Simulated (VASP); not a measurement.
# Si2N2O (Sinoite) (Cmc2_1) in VASP: reference runs, part 2 of 2

VASP 6.6.1. Earlier steps stand in the parts before.

### 5 Equation of state, PBE, 11.34 Å³/atom (volume scaled by 0.96)

The input, INCAR:

```
PREC     = Accurate       # precision mode
ENCUT    = 520            # plane-wave cutoff, eV
EDIFF    = 1E-7           # SCF threshold, eV
ISMEAR   = -1             # smearing method
SIGMA    = 0.05           # smearing width, eV
LREAL    = False          # projectors in reciprocal space
LASPH    = True           # aspherical terms in the spheres
NELM     = 60             # most SCF steps
ALGO     = Normal         # electronic algorithm
ISIF     = 2              # what is computed and relaxed
LWAVE    = False          # write WAVECAR
LCHARG   = False          # write CHGCAR
GGA      = PE             # functional
NBANDS   = 35             # bands
```

The input, KPOINTS:

```
Automatic mesh
0
Gamma
  6 6 6
```

The input, POSCAR:

```
Si2N2O
1.0
    4.3745669774     -2.7093805849      0.0000000000
    4.3745669774      2.7093805849      0.0000000000
    0.0000000000      0.0000000000      4.7834649394
Si O N
4 2 4
Direct
    0.0278000000      0.3338000000      0.2310000000
    0.9722000000      0.6662000000      0.7310000000
    0.6662000000      0.9722000000      0.2310000000
    0.3338000000      0.0278000000      0.7310000000
    0.7875000000      0.2125000000      0.2700000000
    0.2125000000      0.7875000000      0.7700000000
    0.0913000000      0.3441000000      0.8760000000
    0.9087000000      0.6559000000      0.3760000000
    0.6559000000      0.9087000000      0.8760000000
    0.3441000000      0.0913000000      0.3760000000
```

The run is started by

```console
> cat potpaw_PBE.64/Si/POTCAR potpaw_PBE.64/O/POTCAR potpaw_PBE.64/N/POTCAR > POTCAR
> mpirun -np 1 vasp_std > vasp.out
```

Wall time 3.1 min (1 thread of Intel Xeon Platinum 8488C (Sapphire Rapids), shared host); peak memory 0.32 GiB.

The run converged. Its results:

| Item | Value |
| --- | --- |
| Free energy | -80.6563 eV |
| Pressure | 16.3 GPa |
| Largest force | 2.316 eV/Å |
| Band gap on the k mesh | 5.49 eV, direct |

Caveat: forces of over 1 eV/Å show positions far from the minimum, so gaps and moduli don't describe the material at rest.

### 6 Equation of state, PBE, 11.58 Å³/atom (volume scaled by 0.98)

The input, INCAR:

```
PREC = Accurate ; ENCUT = 520
EDIFF = 1E-7 ; ISMEAR = -1
SIGMA = 0.05 ; LREAL = F
LASPH = T ; NELM = 100
ALGO = Normal ; ISIF = 2
LWAVE = F ; LCHARG = F
GGA = PE ; NBANDS = 35
```

KPOINTS is that of step 5.

Edit POSCAR of step 5 so:

```diff
@@ -2,5 +2,5 @@
 1.0
-    4.3745669774     -2.7093805849      0.0000000000
-    4.3745669774      2.7093805849      0.0000000000
-    0.0000000000      0.0000000000      4.7834649394
+    4.4047373583     -2.7280665587      0.0000000000
+    4.4047373583      2.7280665587      0.0000000000
+    0.0000000000      0.0000000000      4.8164553953
 Si O N
```

Potentials or basis: VASP PAW PBE potentials, release 64 (Si, O, N).

The run is started by

```console
> cat potpaw_PBE.64/Si/POTCAR potpaw_PBE.64/O/POTCAR potpaw_PBE.64/N/POTCAR > POTCAR
> mpirun -np 1 vasp_std > vasp.out
```

Wall time 3.1 min (1 thread of Intel Xeon Platinum 8488C (Sapphire Rapids), shared host); peak memory 0.32 GiB.

It converged, with:

| Property | Result |
| --- | --- |
| Free energy | -80.8594 eV |
| Pressure | 11.0 GPa |
| Largest force | 2.259 eV/Å |
| Band gap on the k mesh | 5.35 eV, direct |

Caveat: forces of over 1 eV/Å show positions far from the minimum, so gaps and moduli don't describe the material at rest.

### 7 Equation of state, PBE, 12.05 Å³/atom (volume scaled by 1.02)

The input, INCAR:

```
  ALGO = Normal
  EDIFF = 1E-7
  ENCUT = 520
  GGA = PE
  ISIF = 2
  ISMEAR = -1
  LASPH = True
  LCHARG = False
  LREAL = False
  LWAVE = False
  NBANDS = 35
  NELM = 100
  PREC = Accurate
  SIGMA = 0.05
```

The input, KPOINTS:

```
k-points
0
Gamma
  6 6 6
```

Edit POSCAR of step 6 so:

```diff
@@ -2,5 +2,5 @@
 1.0
-    4.4047373583     -2.7280665587      0.0000000000
-    4.4047373583      2.7280665587      0.0000000000
-    0.0000000000      0.0000000000      4.8164553953
+    4.4638684055     -2.7646892718      0.0000000000
+    4.4638684055      2.7646892718      0.0000000000
+    0.0000000000      0.0000000000      4.8811135187
 Si O N
```

The run is started by

```console
> cat potpaw_PBE.64/Si/POTCAR potpaw_PBE.64/O/POTCAR potpaw_PBE.64/N/POTCAR > POTCAR
> mpirun -np 1 vasp_std > vasp.out
```

Run time: 3.4 min. Hardware: 1 thread of Intel Xeon Platinum 8488C (Sapphire Rapids), shared host; peak memory 0.32 GiB.

Results (log left out):

- Free energy: -81.0480 eV
- Pressure: 1.8 GPa
- Largest force: 2.152 eV/Å
- Band gap on the k mesh: 5.05 eV, direct

Caveat: forces of over 1 eV/Å show positions far from the minimum, so gaps and moduli don't describe the material at rest.

### 8 Equation of state, PBE, 12.28 Å³/atom (volume scaled by 1.04)

The input, INCAR:

```
PREC = Accurate
ENCUT = 520
EDIFF = 1E-7
ISMEAR = -1
SIGMA = 0.05
LREAL = F
LASPH = T
NELM = 60
ALGO = Normal
ISIF = 2
LWAVE = F
LCHARG = F
GGA = PE
NBANDS = 35
```

The input, KPOINTS:

```
Automatic mesh
0
Gamma
  6 6 6
```

Edit POSCAR of step 7 so:

```diff
@@ -2,5 +2,5 @@
 1.0
-    4.4638684055     -2.7646892718      0.0000000000
-    4.4638684055      2.7646892718      0.0000000000
-    0.0000000000      0.0000000000      4.8811135187
+    4.4928553762     -2.7826423026      0.0000000000
+    4.4928553762      2.7826423026      0.0000000000
+    0.0000000000      0.0000000000      4.9128099491
 Si O N
```

Potentials or basis: VASP PAW PBE potentials, release 64 (Si, O, N).

The run is started by

```console
> cat potpaw_PBE.64/Si/POTCAR potpaw_PBE.64/O/POTCAR potpaw_PBE.64/N/POTCAR > POTCAR
> mpirun -np 1 vasp_std > vasp.out
```

OUTCAR:

```text
PREC = Accurate
   ENCUT = 520
   EDIFF = 1E-7
   ISMEAR = -1
   LREAL = F
   LASPH = T
   NELM = 60
   ISIF = 2
   GGA = PE

 Found     52 irreducible k-points:

 Following reciprocal coordinates:
            Coordinates               Weight
  0.000000  0.000000  0.000000      1.000000
  0.166667  0.000000  0.000000      4.000000
  0.333333  0.000000  0.000000      4.000000
  0.500000  0.000000  0.000000      2.000000
  0.166667  0.166667  0.000000      2.000000
  0.333333  0.166667  0.000000      4.000000
   k-points           NKPTS =     52   k-points in BZ     NKDIM =     52   number of bands    NBANDS=     35
   number of dos      NEDOS =    301   number of ions     NIONS =     10
   total plane-waves  NPLWV =  64000
   dimension x,y,z NGX =    40 NGY =   40 NGZ =   40
   dimension x,y,z NGXF=    80 NGYF=   80 NGZF=   80
   ions per type =               4   2   4
   NGX,Y,Z   is equivalent  to a cutoff of  12.58, 12.58, 13.54 a.u.
   NGXF,Y,Z  is equivalent  to a cutoff of  25.17, 25.17, 27.07 a.u.
 SYSTEM =  unknown system
   PREC   = accura    normal or accurate (medium, high low for compatibility)
[... 67 lines left out ...]
      3     -12.4372      2.00000
      4     -10.7529      2.00000
      5     -10.7243      2.00000
      6     -10.6200      2.00000
[... 217 lines left out ...]
     34      13.1290      0.00000
     35      13.4263      0.00000

 [... further k-points ...]

------------------------ aborting loop because EDIFF is reached ----------------------------------------

  FORCE on cell =-STRESS in cart. coord.  units (eV):
  Direction    XX          YY          ZZ          XY          YZ          ZX
  --------------------------------------------------------------------------------------
  -------------------------------------------------------------------------------------
  Total       -3.7761694      1.5758630     -2.8022856      0.0000000      0.0000000      0.0000000
  in kB      -49.2518182     20.5536640    -36.5496482      0.0000000      0.0000000      0.0000000
  external PRESSURE =     -21.7492675 kB  Pullay stress =       0.0000000 kB

 VOLUME and BASIS-vectors are now :
 -----------------------------------------------------------------------------
  energy-cutoff  :      520.00
  volume of cell :      122.84
      direct lattice vectors                 reciprocal lattice vectors
     4.492855376 -2.782642303  0.000000000     0.111287802 -0.179685330  0.000000000
     4.492855376  2.782642303  0.000000000     0.111287802  0.179685330  0.000000000
     0.000000000  0.000000000  4.912809949     0.000000000  0.000000000  0.203549498

 POSITION                                       TOTAL-FORCE (eV/Angst)
 -----------------------------------------------------------------------------------
      1.62462      0.85149      1.13486        -1.633269     -0.674830     -1.140998
      7.36109     -0.85149      3.59126         1.633269      0.674830     -1.140998
      7.36109      0.85149      1.13486         1.633269     -0.674830     -1.140998
      1.62462     -0.85149      3.59126        -1.633269      0.674830     -1.140998
      4.49286     -1.60002      1.32646         0.000000     -0.254662      0.042032
      4.49286      1.60002      3.78286         0.000000      0.254662      0.042032
      1.95619      0.70345      4.30362        -0.364983     -0.679770      1.119982
      7.02952     -0.70345      1.84722         0.364983      0.679770      1.119982
      7.02952      0.70345      4.30362         0.364983     -0.679770      1.119982
      1.95619     -0.70345      1.84722        -0.364983      0.679770      1.119982
 -----------------------------------------------------------------------------------
    total drift:                               -0.000001     -0.000000     -0.001089

  FREE ENERGIE OF THE ION-ELECTRON SYSTEM (eV)
  ---------------------------------------------------
  free  energy   TOTEN  =       -81.0466829966 eV

  energy  without entropy=      -81.0466829965  energy(sigma->0) =      -81.04668300
```

OSZICAR:

```text
N       E                     dE             d eps       ncg     rms          rms(c)
DAV:   1     0.234937981317E+03    0.23494E+03   -0.23756E+04  3640   0.125E+03
DAV:   2    -0.736081862365E+02   -0.30855E+03   -0.29636E+03  4758   0.278E+02
DAV:   3    -0.922620929490E+02   -0.18654E+02   -0.18547E+02  4704   0.711E+01
DAV:   4    -0.925295346609E+02   -0.26744E+00   -0.26693E+00  4624   0.946E+00
DAV:   5    -0.925350360813E+02   -0.55014E-02   -0.54978E-02  4567   0.131E+00    0.248E+01
DAV:   6    -0.810553291516E+02    0.11480E+02   -0.39751E+01  4413   0.300E+01    0.114E+01
DAV:   7    -0.810596104977E+02   -0.42813E-02   -0.20198E+00  4656   0.675E+00    0.501E+00
DAV:   8    -0.810394439575E+02    0.20167E-01   -0.95008E-02  4409   0.193E+00    0.201E+00
DAV:   9    -0.810448914686E+02   -0.54475E-02   -0.32565E-02  4136   0.113E+00    0.328E-01
DAV:  10    -0.810457481386E+02   -0.85667E-03   -0.22970E-03  4885   0.327E-01    0.175E-01
DAV:  11    -0.810465432167E+02   -0.79508E-03   -0.71661E-04  3984   0.157E-01    0.695E-02
DAV:  12    -0.810466741072E+02   -0.13089E-03   -0.17965E-04  4384   0.827E-02    0.113E-02
DAV:  13    -0.810466799911E+02   -0.58839E-05   -0.22158E-05  4512   0.348E-02    0.619E-03
DAV:  14    -0.810466831245E+02   -0.31335E-05   -0.61310E-06  4032   0.141E-02    0.381E-03
DAV:  15    -0.810466829793E+02    0.14529E-06   -0.14866E-06  4760   0.746E-03    0.230E-03
DAV:  16    -0.810466829966E+02   -0.17353E-07   -0.15939E-07  3240   0.269E-03
   1 F= -.81046683E+02 E0= -.81046683E+02  d E =-.930502E-10
```

Wall time 4 min (1 thread of Intel Xeon Platinum 8488C (Sapphire Rapids), shared host); peak memory 0.34 GiB.

Results:

```yaml
Free_energy: -81.0467 eV
Pressure: -2.2 GPa
Largest_force: 2.104 eV/Å
Band_gap_on_the_k_mesh: 4.89 eV, direct
```

Caveat: forces of over 1 eV/Å show positions far from the minimum, so gaps and moduli don't describe the material at rest.

### 9 Equation of state, PBE, 12.52 Å³/atom (volume scaled by 1.06)

The input, INCAR:

```
  PREC = Accurate
  ENCUT = 520
  EDIFF = 1E-7
  ISMEAR = -1
  SIGMA = 0.05
  LREAL = False
  LASPH = True
  NELM = 60
  ALGO = Normal
  ISIF = 2
  LWAVE = False
  LCHARG = False
  GGA = PE
  NBANDS = 35
```

KPOINTS is that of step 8.

Edit POSCAR of step 8 so:

```diff
@@ -2,5 +2,5 @@
 1.0
-    4.4928553762     -2.7826423026      0.0000000000
-    4.4928553762      2.7826423026      0.0000000000
-    0.0000000000      0.0000000000      4.9128099491
+    4.5214730610     -2.8003666168      0.0000000000
+    4.5214730610      2.8003666168      0.0000000000
+    0.0000000000      0.0000000000      4.9441025759
 Si O N
```

Potentials or basis: VASP PAW PBE potentials, release 64 (Si, O, N).

The run is started by

```console
> cat potpaw_PBE.64/Si/POTCAR potpaw_PBE.64/O/POTCAR potpaw_PBE.64/N/POTCAR > POTCAR
> mpirun -np 1 vasp_std > vasp.out
```

Run time: 3.5 min. Hardware: 1 thread of Intel Xeon Platinum 8488C (Sapphire Rapids), shared host; peak memory 0.34 GiB.

It converged, with:

| Item | Value |
| --- | --- |
| Free energy | -80.9896 eV |
| Pressure | -5.8 GPa |
| Largest force | 2.057 eV/Å |
| Band gap on the k mesh | 4.72 eV, direct |

Caveat: forces of over 1 eV/Å show positions far from the minimum, so gaps and moduli don't describe the material at rest.

### 10 Equation of state, PBE

No new run: the results of the series are fitted here.

What came out:

| Property | Result |
| --- | --- |
| Equilibrium volume | 12.16 Å³/atom |
| Bulk modulus at fixed shape and positions | 205 GPa |
| Pressure derivative of the bulk modulus | 4.0 |

Energy against volume, from the lowest point:
| volume (Å³/atom) | energy (meV/atom) |
| --- | --- |
| 11.103 | 67.75 |
| 11.339 | 39.17 |
| 11.575 | 18.86 |
| 11.812 | 6.03 |
| 12.048 | 0.00 |
| 12.284 | 0.13 |
| 12.520 | 5.84 |

Caveat: the cell was scaled at fixed shape and fractional positions, which overstates the stiffness of a crystal with free parameters, most of all of layers and chains.

### 11 Overview

| task | cell | gap on the mesh (eV) | pressure (GPa) | largest force (eV/Å) |
| --- | --- | --- | --- | --- |
| single point | as given | 5.21 | 6.2 | 2.20 |
| single point | atoms moved at random, drawn with an rms of 0.05 Å | 5.10 | 8.0 | 3.70 |
| equation of state | as given | - | - | - |

Alike in all rows: level PBE; potentials or basis VASP PAW PBE potentials, release 64 (Si, O, N); no spin polarisation; k mesh 6 × 6 × 6; cutoff (eV) 520; smearing fermi-dirac 0.05 eV.

Caveats: forces of over 1 eV/Å show positions far from the minimum, so gaps and moduli don't describe the material at rest (some runs); the cell was scaled at fixed shape and fractional positions, which overstates the stiffness of a crystal with free parameters, most of all of layers and chains (some runs).

Total energies depend on the potentials used, so only differences within one code and one set of settings carry meaning.
